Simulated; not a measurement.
Collinear states of VPt₃

Computed with DFT PBE, scalar-relativistic, plane waves, PAW.

```yaml
crystal:
  lattice:
    - [3.87000, 0.00000, 0.00000]
    - [0.00000, 3.87000, 0.00000]
    - [0.00000, 0.00000, 3.87000]
  atoms:
    - { symbol: V, position: [0.00000, 0.00000, 0.00000] }
    - { symbol: Pt, position: [0.00000, 0.50000, 0.50000] }
    - { symbol: Pt, position: [0.50000, 0.00000, 0.50000] }
    - { symbol: Pt, position: [0.50000, 0.50000, 0.00000] }
```

```json
{"plane-wave cutoff": "420 eV", "Γ-centred k-mesh": "12×12×12", "occupation rule": "Gaussian smearing, 0.1 eV", "list of starting moments (μB, in atom order)": "2 0 0 0", "check for lower electronic states after the SCF": "off"}
```

Each order was relaxed in cell and atoms. A propagation vector, in units of the reciprocal vectors, doubles the cell, which takes an equally dense mesh. Site moments are spin moments in atom-centred spheres that scale with the neighbour distance. The states are those that the runs reached from these starts; a lower one can exist.

**Question.** Order the starts by the energy of the state that they reach, lowest first.
A. no spin
B. ferromagnetic
C. antiferromagnetic, doubled cell, propagation vector (1/2, 1/2, 1/2)

**Answer.** B (0.00 meV/atom), C (7.76 meV/atom), A (53.7 meV/atom).

```
                                                              start ends energy above lowest (meV/atom) site moments (μB) gap on mesh (eV) volume (Å³/atom)
                                                            no spin non-magnetic                            53.7          none over 0.05             metal             14.98
                                                      ferromagnetic ferromagnetic                            0.00  V +1.45, Pt -0.09 (×3) metal             15.05
antiferromagnetic, doubled cell, propagation vector (1/2, 1/2, 1/2) antiferromagnetic                            7.76        V +1.50, V -1.50             metal             15.07
```

Cost: 3 runs of about 5.2 core-minutes in all, on Intel Xeon (Skylake/Cascade Lake) (shared hosts).